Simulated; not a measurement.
Zn2SeS:

```
Se Zn S
1.0
     1.95375    1.12800    6.38365
    -1.95375    1.12800    6.38365
     0.00000   -2.25600    6.38365
Se Zn S
1 2 1
Direct
  0.62453 0.62453 0.62453
  0.49638 0.49638 0.49638
  0.00374 0.00374 0.00374
  0.12535 0.12535 0.12535
```

The cell comes from a database or a generator and needn't be the stable form of this composition.

Base run:

| Quantity | Value |
| --- | --- |
| Program | unnamed code |
| Functional | PBEsol |
| Potentials or basis | all-electron LAPW, scalar-relativistic |
| Cutoff | 322 eV |
| Density cutoff | 1287 eV |
| Basis error allowed | 0.001 eV/atom |
| k mesh | 8 × 8 × 8 |
| Occupations | fermi-dirac, width 0.05 eV |
| Spin | no spin polarisation |

Its results: band gap on the k mesh 1.37 eV, direct; pressure -1.2 GPa; largest force 0.018 eV/Å.

Problem. After a change of settings the same cell gave: band gap on the k mesh 2.05 eV, direct; pressure 0.1 GPa; largest force 0.018 eV/Å. Which change was it?
A. basis error allowed from 0.001 eV/atom to 0.002 eV/atom
B. functional from PBEsol to r2SCAN; basis error allowed from 0.001 eV/atom to 0.002 eV/atom
C. functional from PBEsol to LDA; basis error allowed from 0.001 eV/atom to 0.002 eV/atom

Solution. B.

Not every run made on this cell is shown here.

Wall-clock times with 4 atoms in the input: LDA band structure, 86 s; PBEsol band structure, 88 s; r2SCAN band structure, 95 s; PBEsol single point, 1.8 min. They ran on 2 threads of AMD EPYC 7R43 (Zen 3) or Arm Neoverse V1. The times give a sense of scale, and aren't a controlled comparison. The hosts were shared with other jobs. The program was a development build.
